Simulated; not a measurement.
# Convergence test, In2Se3

Method: DFT PBE, scalar-relativistic, plane waves, PAW.

```cif
data_structure
_symmetry_space_group_name_H-M 'P 1'
_symmetry_Int_Tables_number 1
_cell_length_a 3.9754
_cell_length_b 3.9757
_cell_length_c 9.8641
_cell_angle_alpha 89.810
_cell_angle_beta 89.905
_cell_angle_gamma 60.029
_cell_volume 135.05
loop_
_atom_site_label
_atom_site_type_symbol
_atom_site_fract_x
_atom_site_fract_y
_atom_site_fract_z
_atom_site_occupancy
In1 In 0.33315 0.33417 0.81037 1
In2 In 0.66685 0.66583 0.18963 1
Se1 Se 0.00000 0.00000 0.00000 1
Se2 Se 0.33344 0.33118 0.32365 1
Se3 Se 0.66656 0.66882 0.67635 1
```

```json
{"plane-wave cutoff": "420 eV", "occupation rule": "Gaussian smearing, 0.01 eV", "spin treatment": "unpolarised"}
```

The atoms are held and the k-point mesh is swept. Energies are extrapolated to zero smearing and count from the reference run, 16×16×6. The cell isn't necessarily relaxed at this level. The meshes are Γ-centred. Pressure is positive in compression.

Times are rough; the reference took 110 s on 1 thread of Intel(R) Xeon(R) 6975P-C (Granite Rapids), on a shared host, peak memory 2.4 GiB.

Task: One run gave ΔE = 0.65 meV/atom and P = 1.82 GPa. Which k-point mesh did it use, of 1×1×1, 2×2×1, 4×4×1, 4×4×2, 6×6×2, 8×8×4, 10×10×4, 12×12×4, 14×14×6?

Result: 8×8×4. All runs:

```tsv
mesh	ΔE (meV/atom)	P (GPa)	largest change of a force component (eV/Å)	gap on mesh (eV)	irreducible points	wall time (s)
1×1×1	3571	26.78	1.579	0.669	1	0.64
2×2×1	527	5.77	0.255	0.173	4	1.1
4×4×1	50.5	2.24	0.107	0.355	10	2.2
4×4×2	29.5	2.13	0.015	0.310	20	3.7
6×6×2	3.80	1.85	0.005	0.215	40	6.4
8×8×4	0.65	1.82	0.001	0.230	132	21
10×10×4	0.16	1.82	0.000	0.254	204	35
12×12×4	0.05	1.81	0.000	0.219	292	55
14×14×6	0.01	1.81	0.000	0.219	592	91
16×16×6	0.00	1.81	0.000	0.231	772	110
```